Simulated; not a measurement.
The system is Si2Mo.

```xyz
3
Lattice="-1.6000 1.6000 3.9305 1.6000 -1.6000 3.9305 1.6000 1.6000 -3.9305" Properties=species:S:1:pos:R:3 pbc="T T T"
Mo    0.0000    0.0000    0.0000
Si    0.0000    0.0000    5.2433
Si    0.0000    0.0000    2.6177
```

Base run:

- Program: an electronic-structure code
- Functional: PBEsol
- Potentials or basis: all-electron LAPW, scalar-relativistic
- Cutoff: 205 eV
- Density cutoff: 818 eV
- Basis error allowed: 0.002 eV/atom
- k mesh: 12 × 12 × 12
- Occupations: fermi-dirac, width 0.05 eV
- Spin: no spin polarisation

Its results: pressure -2.7 GPa; largest force 0.326 eV/Å.

The run is repeated on the same cell with these changes: functional from PBEsol to r2SCAN. What comes out?

Pressure -1.4 GPa; largest force 0.356 eV/Å.

Not every run made on this cell is shown here.

Wall time of the runs with 3 atoms in the input: PBEsol band structure, 19 s; r2SCAN band structure, 20 s. They ran on 2 threads of Intel Xeon Platinum 8375C (Ice Lake). This isn't a like-for-like benchmark. The hosts were shared, and the program was a development build.
